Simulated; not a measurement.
## Straining LiMg

Theory: DFT PBE, scalar-relativistic, plane waves, PAW. Run with 420 eV cutoff, 12×12×12 k-mesh, Gaussian smearing of 0.10 eV, no spin polarisation.

Starting point, cell and atoms relaxed:

```xyz
2
Lattice="3.4313 0.0000 0.0000 0.0000 3.4313 0.0000 0.0000 0.0000 3.4313" Properties=species:S:1:pos:R:3 pbc="T T T"
Li    0.0000    0.0000    0.0000
Mg    1.7156    1.7156    1.7156
```

Deformation: uniaxial strain along c, with the lengths of a and b and the atoms relaxed and the angles held, all within the symmetry that the strain leaves. Energies are extrapolated to zero smearing. Stress is positive in compression, on the Cartesian axes of the cell above.

```tsv
strain (%)	ΔE (meV/atom)	a (Å)	b (Å)	c (Å)	σxx (GPa)	σyy (GPa)	σzz (GPa)
-6.0	?	?	?	3.225	?	?	?
-4.0	?	?	?	3.294	?	?	?
-2.0	0.7	3.457	3.457	3.363	0.05	0.05	0.37
+0.0	0.0	3.431	3.431	3.431	0.01	0.01	0.01
+2.0	0.8	3.409	3.409	3.500	-0.04	-0.04	-0.36
+4.0	1.7	3.377	3.377	3.569	0.00	0.00	-0.44
+6.0	3.1	3.352	3.352	3.637	0.00	0.00	-0.66
```

**Question.** Fill in the row at -6.0 %.

**Answer.** ΔE 4.1 meV/atom; a 3.518 Å; b 3.518 Å; σxx 0.00 GPa; σyy 0.00 GPa; σzz 1.33 GPa.

**Question.** Fill in the row at -4.0 %.

**Answer.** ΔE 2.0 meV/atom; a 3.493 Å; b 3.493 Å; σxx 0.00 GPa; σyy 0.00 GPa; σzz 0.54 GPa.

Wall times with 2 atoms in the input, where recorded: PBE single point, 1.1 s; PBE cell relaxation (6 runs), 6.6 to 9.9 s each. They ran on one thread (processor not recorded). This isn't a like-for-like benchmark. The program was a development build.
